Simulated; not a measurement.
Input and command of a calculation (plane waves; scalar-relativistic PAW potentials unless the input names others):

```yaml
crystal:
  lattice:
    - [0.0, 3.28211356, 3.28211356]
    - [3.28211356, 0.0, 3.28211356]
    - [3.28211356, 3.28211356, 0.0]
  atoms:
    - { symbol: Cd, position: [0.0, 0.0, 0.0] }
    - { symbol: Te, position: [0.75, 0.75, 0.75] }
basis:
  ecutwfc: 420
kpoints:
  mp_grid: { grid: [8, 8, 8] }
hamiltonian:
  xc: pbe
  hubbard: { sites: [{ species: Cd, l: f, u_eff: 4.0 }] }
scf:
  occupations: { method: gaussian, width: 0.02 }
  max_iter: 100
output:
  forces: true
  eigenvalues: true
  stress: true
relax:
  adjacent_minimum: "off"
  f_tol: 0.005
  max_steps: 80
  cell: { stress_tol: 0.05 }
```

```bash
dft run input.yaml --threads 4 --pin off --max-ram 8192MiB --backend cpu --events-out ev --progress --plain --runs-dir out
```

What is wrong with this input?

The program refuses it, because of a U on a shell that isn't there (hamiltonian.hubbard: not typed → {"sites": [{"species": "Cd", "l": "f", "u_eff": 4.0}]}). Without that key it is accepted.

Abridged log:
```
Error: inconsistent input (hamiltonian.hubbard.sites[].l, hamiltonian.hubbard.sites[].shell): the file of Cd doesn't list 4f, and it can't be added: PBE doesn't bind the shell 4f of the free atom, whose level lies at +1.10 eV. Type an atom or ion with it (hamiltonian.pseudopotentials.projection_atoms), take another file or name another shell
```